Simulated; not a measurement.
A plane-wave DFT run (scalar-relativistic PAW potentials unless the input names others): input and command.

```yaml
crystal:
  lattice:
    - [3.272059091, 0.0, 0.0]
    - [-1.6360295455, 2.8336862955, 0.0]
    - [1.6360295455, 0.9445620985, 6.0808222703]
  atoms:
    - { symbol: W, position: [0.3320569721, 0.666028486, 1.0019145419] }
    - { symbol: S, position: [0.5014169608, 0.2507084804, 0.2478745588] }
    - { symbol: S, position: [0.8293260672, 0.4146630336, 0.7560108993] }
basis:
  ecutwfc: 420
kpoints:
  mp_grid: { grid: [9, 8, 6] }
hamiltonian:
  xc: pbesol
scf:
  occupations: { method: gaussian, width: 0.02 }
  max_iter: 80
output:
  forces: true
  eigenvalues: true
  stress: true
relax:
  adjacent_minimum: "off"
  f_tol: 0.01
  max_steps: 50
  cell: { fix: [a, b, gamma], stress_tol: 0.1 }
```

```bash
dft run input.yaml --threads 2 --pin off --max-ram 5120MiB --backend cpu --events-out ev --progress --plain --runs-dir out
```

Abridged log:
```
Warning: crystal.symmetry: narrowed to the stabiliser of the k-point mesh — unitary ops 6 → 1; excluded 5 operations that carry a point of the 9×8×6 mesh (shift [0, 0, 0]) off the mesh (the run samples exactly the mesh kpoints.mp_grid names, as under crystal.symmetry.detect: false, and its converged state has the mesh's symmetry, not the crystal's; ε∞, the Born charges and the force constants of a linear response (`dielectric:` by the response, `phonons.method: dfpt`) are averaged over those of the crystal's operations that the state keeps within a tolerance, where `mesh_tensors`, `unaveraged_ ...
Basis set: ecut = 420 eV, 1113 PW (Γ), exchange–correlation on 48×48×90 points (8 copies of the dense FFT grid, shifted against one another)
Bands: 17, of which v1, the nominal top of the filled ones, is band 13 counted from 1 (12 counted from 0)
Symmetry: 1 space group operations
k-points: 218 of 432 (time reversal used)
SCF iter   1: F=—  HF=-12028.919598 eV  |F-HF|=—  |Δ(HF+E_count)|=         —  Δρ=7.43e-3  dr2=4.03e-2  ethr=1.77e-3  ⟨swp⟩=6.0  Hψ=21858  notcnv=0
SCF iter   2: F=—  HF=-12028.927990 eV  |F-HF|=—  |Δ(HF+E_count)|=   8.39e-3  Δρ=6.75e-3  dr2=7.58e-2  ethr=1.55e-4  ⟨swp⟩=3.1  Hψ=8434  notcnv=0
SCF iter   3: F=—  HF=-12028.916077 eV  |F-HF|=—  |Δ(HF+E_count)|=   1.19e-2  Δρ=2.35e-3  dr2=4.05e-3  ethr=1.55e-4  ⟨swp⟩=3.0  Hψ=6449  notcnv=0
SCF iter   4: F=—  HF=-12028.916231 eV  |F-HF|=—  |Δ(HF+E_count)|=   1.53e-4  Δρ=8.74e-4  dr2=1.50e-4  ethr=1.56e-5  ⟨swp⟩=2.1  Hψ=5793  notcnv=0
SCF iter   5: F=—  HF=-12028.916422 eV  |F-HF|=—  |Δ(HF+E_count)|=   1.91e-4  Δρ=2.25e-4  dr2=3.50e-5  ethr=5.79e-7  ⟨swp⟩=2.0  Hψ=5295  notcnv=0
SCF iter   6: F=—  HF=-12028.916429 eV  |F-HF|=—  |Δ(HF+E_count)|=   6.91e-6  Δρ=9.55e-5  dr2=1.10e-5  ethr=1.35e-7  ⟨swp⟩=2.0  Hψ=5400  notcnv=0
SCF iter   7: F=—  HF=-12028.916428 eV  |F-HF|=—  |Δ(HF+E_count)|=   5.46e-7  Δρ=3.61e-5  dr2=1.37e-6  ethr=4.23e-8  ⟨swp⟩=2.0  Hψ=4379  notcnv=0
SCF iter   8: F=-12028.916428 eV  HF=-12028.916428 eV  |F-HF|=7.17e-9  |Δ(HF+E_count)|=   9.02e-8  Δρ=6.60e-6  dr2=3.00e-8  ethr=3.85e-10  ⟨swp⟩=4.0  Hψ=16635  notcnv=0
SCF 1 converged in 8 iterations: F = -12028.916428 eV  dr2 = 3.00e-8
relax step   1: F+E_penalty+E_count = -12028.91642840 eV  Δ(F+E_penalty+E_count) = +0.000e0 eV  max|allowed force component| = 5.624e-1 eV/Å  Δτ_max = 0.0000 Å  P = -3.987 GPa  Ω = 56.381 Å³  fix = [a, b, gamma]  reactions: a -8.482, b -8.507 GPa; gamma +4.905 GPa/rad (8 SCF iters, dr2 threshold 1.00e-7 eV, accepted)
Crystal: 3 atoms, lattice volume = 56.765 Å³
Initial density: handed on by an earlier stage of this run
Initial wavefunctions: those handed on with the density
   ...
SCF iter   6: F=—  HF=-12028.932699 eV  |F-HF|=—  |Δ(HF+E_count)|=   1.31e-7  Δρ=1.21e-5  dr2=2.42e-7  ethr=5.33e-9  ⟨swp⟩=2.1  Hψ=4821  notcnv=0
SCF iter   7: F=-12028.932699 eV  HF=-12028.932699 eV  |F-HF|=7.09e-10  |Δ(HF+E_count)|=   3.70e-8  Δρ=2.41e-6  dr2=3.07e-9  ethr=1.75e-10  ⟨swp⟩=3.7  Hψ=14836  notcnv=0
SCF 5 converged in 7 iterations: F = -12028.932699 eV  dr2 = 3.07e-9
relax step   5: F+E_penalty+E_count = -12028.93269857 eV  Δ(F+E_penalty+E_count) = -1.497e-5 eV  max|allowed force component| = 6.560e-4 eV/Å  Δτ_max = 0.0092 Å  P = -6.735 GPa  Ω = 57.613 Å³  energy of the carried Pulay correction = -1.716e-4 eV  fix = [a, b, gamma]  reactions: a -10.080, b -10.101 GPa; gamma +5.826 GPa/rad (7 SCF iters, dr2 threshold 4.55e-8 eV, accepted)
Initial wavefunctions: pseudopotential atomic-orbital guess (no wavefunctions were taken with the density)
SCF iter   1: F=—  HF=-12028.932847 eV  |F-HF|=—  |Δ(HF+E_count)|=         —  Δρ=8.48e-5  dr2=1.62e-7  ethr=2.68e-7  ⟨swp⟩=3.0  Hψ=31522  notcnv=0
SCF iter   2: F=—  HF=-12028.932875 eV  |F-HF|=—  |Δ(HF+E_count)|=   2.80e-5  Δρ=4.23e-5  dr2=4.01e-8  ethr=6.22e-10  ⟨swp⟩=2.7  Hψ=6216  notcnv=0
SCF iter   3: F=—  HF=-12028.932882 eV  |F-HF|=—  |Δ(HF+E_count)|=   7.05e-6  Δρ=4.78e-6  dr2=4.56e-8  ethr=1.54e-10  ⟨swp⟩=2.8  Hψ=6311  notcnv=0
SCF iter   4: F=—  HF=-12028.932882 eV  |F-HF|=—  |Δ(HF+E_count)|=   3.29e-9  Δρ=1.40e-6  dr2=4.18e-10  ethr=1.54e-10  ⟨swp⟩=2.0  Hψ=4869  notcnv=0
SCF iter   5: F=—  HF=-12028.932882 eV  |F-HF|=—  |Δ(HF+E_count)|=   4.23e-9  Δρ=5.42e-7  dr2=1.66e-10  ethr=1.00e-12  ⟨swp⟩=6.2  Hψ=15676  notcnv=0
SCF iter   6: F=-12028.932882 eV  HF=-12028.932882 eV  |F-HF|=3.46e-11  |Δ(HF+E_count)|=  4.20e-10  Δρ=3.33e-7  dr2=1.17e-10  ethr=1.00e-12  ⟨swp⟩=5.0  Hψ=13409  notcnv=0
SCF 6 converged in 6 iterations: F = -12028.932882 eV  dr2 = 1.17e-10
SCF converged after 6 iterations
Free energy (F): -12028.932882 eV
Harris-Foulkes:  -12028.932882 eV  (|F-HF|=3.46e-11)
Internal energy: -12028.932882 eV  (E = F + TS)
E sigma→0 (E₀):  -12028.932882 eV
Fermi energy:    10.896419 eV
--- Forces (eV/Å), atoms counted from 1 ---
  atom   1  W      0.00003375     0.00002324    -0.00067493
  atom   2  S     -0.00001154    -0.00000548     0.00060921
  atom   3  S     -0.00002222    -0.00001777     0.00006694
--- Stress (GPa, compression-positive) ---
      -10.082932       0.004600      -0.000085
        0.004600     -10.099130      -0.000129
       -0.000085      -0.000129      -0.020939
  P = ⅓ Tr σ = -6.7343 GPa (-67.343 kbar)
--- Relaxed structure (5 steps of the walk, 5 accepted, 1 SCFs on fresh bases) ---
  F+E_penalty+E_count = -12028.93288220 eV   max|allowed force component| = 6.753e-4 eV/Å   (the final SCF, on the basis selected at the relaxed cell)
  cell:  # Å, volume = 57.6130 Å³
    - [3.27205909, 0.0, 3.26943112e-5]
    - [-1.63602954, 2.83368629, 2.08900715e-5]
    - [1.63609030, 0.94464200, 6.21368880]
  atoms:
    - { symbol: W, position: [0.33204213, 0.66602059, 1.00192079] }
    - { symbol: S, position: [0.50189679, 0.25094279, 0.24713756] }
    - { symbol: S, position: [0.82886107, 0.41443660, 0.75674164] }
```

One setting here is unusual or wrong in general: a mesh that breaks the symmetry (kpoints.mp_grid.grid: [9, 9, 5] → [9, 8, 6]). For this cell it did little harm to the result: the run converged in 41 SCF iterations over all its steps (reference: 40) with an energy at zero smearing 0.09 meV/atom below the reference's, a relaxed volume of 19.20 Å³/atom, pressure -6.73 GPa, largest force 0.001 eV/Å, gap on the mesh 0.60 eV. The program drops the symmetry operations that the mesh breaks, which leaves more k-points to solve, 218 here. A reference run from the same start on usual settings converged, and the end of its own relaxation has a relaxed volume of 19.19 Å³/atom, pressure -6.74 GPa, largest force 0.000 eV/Å, gap on the mesh 0.53 eV (its cell was held, or driven to that pressure on purpose).

The run took 94 s on 2 threads of Intel(R) Xeon(R) Platinum 8259CL CPU @ 2.50GHz (Skylake/Cascade Lake) (shared host), peak memory 0.59 GiB.